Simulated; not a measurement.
# Cs: what changed settings do

The reference input for the program (plane-wave DFT with PAW):

```yaml
crystal:
  lattice:
    - [5.5663060538, 0.0, 0.0]
    - [-2.7831530269, 4.8205624479, 0.0]
    - [0.0, 0.0, 9.25847896]
  atoms:
    - { symbol: Cs, position: [0.33333333, 0.66666667, 0.25] }
    - { symbol: Cs, position: [0.66666667, 0.33333333, 0.75] }
basis:
  ecutwfc: 420
kpoints:
  mp_grid: { grid: [3, 3, 2] }
hamiltonian:
  xc: pbe
scf:
  occupations: { method: gaussian, width: 0.1 }
output:
  forces: true
  stress: true
  eigenvalues: true
```

Command:

```bash
dft run input.yaml --threads 1 --pin off --max-ram 1331MiB --backend cpu --events-out ev --progress --plain --runs-dir out
```

The run converges in 6 SCF iterations on 6 irreducible k-points: pressure -0.12 GPa, no gap.

The inputs are trials, many of them unsound on purpose. Their numbers show the effect of the settings and aren't properties of the material. Each trial's input is given as a difference from the reference's; energies are extrapolated to zero smearing where there is one, and pressure is positive in compression. Charged cells sit in a uniform background, and their pressures hang on that convention.

Trial 1:

```diff
+total_charge: -0.1
 kpoints:
+  band_path: { path: [[0, 0, 0], [0.5, 0, 0], [0.5, 0.5, 0.5]], npoints: 8 }
 scf:
+  max_iter: 3
+  convergence: { accept_max_iter: true }
```

It warns that the printed bands weren't solved further after the SCF. The run stops unconverged after 3 SCF iterations (the limit was accepted, so it prints numbers of an unconverged density).

Next try, with these keys changed back:

```diff
 scf:
-  max_iter: 3
-  convergence: { accept_max_iter: true }
+  max_iter: 75
```

The run converges in 6 SCF iterations on 6 irreducible k-points: pressure -0.19 GPa (with the neutralising background of the charged cell), no gap.

Trial 2 (volume scaled):

```diff
 crystal:
   lattice:
-    - [5.5663060538, 0.0, 0.0]
-    - [-2.7831530269, 4.8205624479, 0.0]
-    - [0.0, 0.0, 9.25847896]
+    - [5.7109496783, 0.0, 0.0]
+    - [-2.8554748392, 4.9458275012, 0.0]
+    - [0.0, 0.0, 9.4990657946]
 hamiltonian:
+  dispersion: d3bj
```

The run converges in 6 SCF iterations on 6 irreducible k-points: pressure -0.31 GPa, no gap.

Trial 3:

```diff
 basis:
-  ecutwfc: 420
+  ecutwfc: 170
 kpoints:
-  mp_grid: { grid: [3, 3, 2] }
+  mp_grid: { grid: [1, 2, 3] }
 scf:
+  eigensolver: { kind: davidson }
+  max_iter: 100
+magnetization:
+  spin_polarized: true
+  initial_magnetization: 3.0
```

The run converges in 18 SCF iterations on 4 irreducible k-points: energy 101 meV per atom above the reference, pressure -0.30 GPa (unreliable at so low a cutoff), largest force 0.023 eV/Å (unreliable too), no gap, cell moment 0.31 μB. It warns that the cutoff lies under the recommended one, 420 eV for these potentials; that the mesh lowers the symmetry.

Trial 4 (origin moved):

```diff
 crystal:
   atoms:
-    - { symbol: Cs, position: [0.33333333, 0.66666667, 0.25] }
-    - { symbol: Cs, position: [0.66666667, 0.33333333, 0.75] }
+    - { symbol: Cs, position: [0.8753333333, 0.7326666667, 0.67] }
+    - { symbol: Cs, position: [1.2086666667, 0.3993333333, 1.17] }
 kpoints:
-  mp_grid: { grid: [3, 3, 2] }
+  mp_grid: { grid: [2, 2, 1] }
 scf:
-  occupations: { method: gaussian, width: 0.1 }
+  occupations: { method: cold }
 output:
+  populations: true
```

The run converges in 8 SCF iterations on 2 irreducible k-points: energy 157 meV per atom above the reference, pressure -0.24 GPa, no gap.

Trial 5:

```diff
 basis:
-  ecutwfc: 420
+  ecutwfc: 460
+accuracy: high
```

The run converges in 9 SCF iterations on 6 irreducible k-points: energy 0.03 meV per atom below the reference, pressure -0.12 GPa, no gap.

Trial 6 (volume scaled):

```diff
 crystal:
   lattice:
-    - [5.5663060538, 0.0, 0.0]
-    - [-2.7831530269, 4.8205624479, 0.0]
-    - [0.0, 0.0, 9.25847896]
+    - [4.961102129, 0.0, 0.0]
+    - [-2.4805510645, 4.2964404745, 0.0]
+    - [0.0, 0.0, 8.2518386944]
```

The run converges in 6 SCF iterations on 6 irreducible k-points: energy 58.4 meV per atom above the reference, pressure 0.84 GPa, no gap.

Time and hardware: 8 timed runs behind this (inputs of 2 atoms; 1 unconverged or failed) lasted 7 to 14 s of wall time each (median 9.7 s), on one thread (processor not recorded). Among them: PBE single point (6 runs), 7 to 14 s each; PBE+D3(BJ) single point, 10 s. The times give a sense of scale, and aren't a controlled comparison. The program was a development build.
